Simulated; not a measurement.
ScB2: relaxation of cell and atoms with PBEsol

ScB2:

```
Sc B
1.0
     3.15000    0.00000    0.00000
    -1.57500    2.72798    0.00000
     0.00000    0.00000    3.52000
Sc B
1 2
Direct
  0.00000 0.00000 0.00000
  0.66667 0.33333 0.50000
  0.33333 0.66667 0.50000
```

- Program: an electronic-structure code
- Task: relaxation of cell and atoms
- Functional: PBEsol
- Potentials or basis: built-in PAW
- Cutoff: 420 eV (not typed: the program's choice for these potentials)
- k mesh: 10 × 10 × 8
- Occupations: fermi-dirac, width 0.05 eV
- Spin: no spin polarisation
- Target pressure: 2 GPa
- Target pressure (GPa): 2

| Item | Value |
| --- | --- |
| Relaxed volume | 9.73 Å³/atom |
| Relaxed cell | a = 3.116 Å, b = 3.116 Å, c = 3.472 Å, α = 90.00°, β = 90.00°, γ = 120.00° |
| Space group after relaxing (to 0.05 Å) | P6/mmm (No. 191) |
| Energy change on relaxing (the enthalpy is what falls) | -3.3 meV/atom |
| Ionic steps | 7 |
| Pressure after relaxing | 2.0 GPa |
| Band gap on the k mesh | none (metal or under the smearing width) |

The path:
| step | energy change (eV) | largest force (eV/Å) | volume (Å³) |
| --- | --- | --- | --- |
| 1 | 0.0000 | 0.0000 | 30.25 |
| 2 | -0.0075 | 0.0000 | 29.09 |
| 3 | -0.0098 | 0.0000 | 29.16 |
| 4 | -0.0110 | 0.0000 | 29.21 |
| 5 | -0.0101 | 0.0000 | 29.21 |
| 6 | -0.0100 | 0.0000 | 29.20 |
| 7 | -0.0100 | 0.0000 | 29.20 |

Final structure:
```cif
data_structure
_symmetry_space_group_name_H-M 'P 1'
_symmetry_Int_Tables_number 1
_cell_length_a 3.1159
_cell_length_b 3.1159
_cell_length_c 3.4723
_cell_angle_alpha 90.000
_cell_angle_beta 90.000
_cell_angle_gamma 120.000
_cell_volume 29.20
loop_
_atom_site_label
_atom_site_type_symbol
_atom_site_fract_x
_atom_site_fract_y
_atom_site_fract_z
_atom_site_occupancy
Sc1 Sc 0.00000 0.00000 0.00000 1
B1 B 0.66667 0.33333 0.50000 1
B2 B 0.33333 0.66667 0.50000 1
```

Levels at points of the mesh, in eV from the Fermi level:
```csv
k point,band 5,band 6,band 7,band 8,band 9,band 10,band 11,band 12
"(0.00, 0.00, 0.00)",-11.70,-1.50,-0.91,-0.91,-0.45,4.26,4.26,5.08
"(0.00, 0.00, -0.50)",-10.06,-5.89,0.50,0.50,2.03,2.03,2.51,2.51
"(0.00, -0.50, 0.00)",-7.67,-7.66,-1.94,-1.91,-0.48,3.55,3.76,5.26
"(0.00, -0.50, -0.50)",-8.30,-6.14,-2.98,-2.18,-1.59,4.54,5.44,5.81
```

Wall time 8.4 s on 2 threads of Arm Neoverse V1, on a shared host, peak memory 0.33 GiB.

Caveat: the plane-wave basis is chosen anew once the cell has moved, so the energies of steps on either side of that aren't comparable; the PAW data sets come from PBE, with cores solved anew for the run's functional, which leaves a small shift of forces and pressure.
